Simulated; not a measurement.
Lattice vibrations of SiRu at Γ

The calculation used DFT PBE, scalar-relativistic, plane waves, PAW. Settings: 420 eV plane-wave cutoff, Γ-centred 18×18×18 mesh, Fermi-Dirac smearing of 0.15 eV. No spin polarisation. Phonons by linear response, acoustic sum rule imposed.

Equilibrium structure at this level:
```
Si Ru
1.0
     2.93690    0.00000    0.00000
     0.00000    2.93690    0.00000
     0.00000    0.00000    2.93690
Si Ru
1 1
Cartesian
  1.4684 1.4684 1.4684
  0.0000 0.0000 0.0000
```

It was relaxed at this level from a Materials Project cell. In a metal, frequencies depend on the k mesh and the smearing, soft modes most.

Optical modes at Γ:
| frequency (cm⁻¹) | degeneracy |
| --- | --- |
| 224 | 3 |

All 3 optical modes at Γ are real: no displacement of atoms at fixed cell lowers the energy to second order. Strains and modes at other wave vectors aren't tested by this run.

The PBE phonon run behind this took 35 s of wall time on one thread of Intel Xeon Platinum 8488C (Sapphire Rapids), with a peak memory of 0.89 GiB. The host was shared, and the program was a development build.
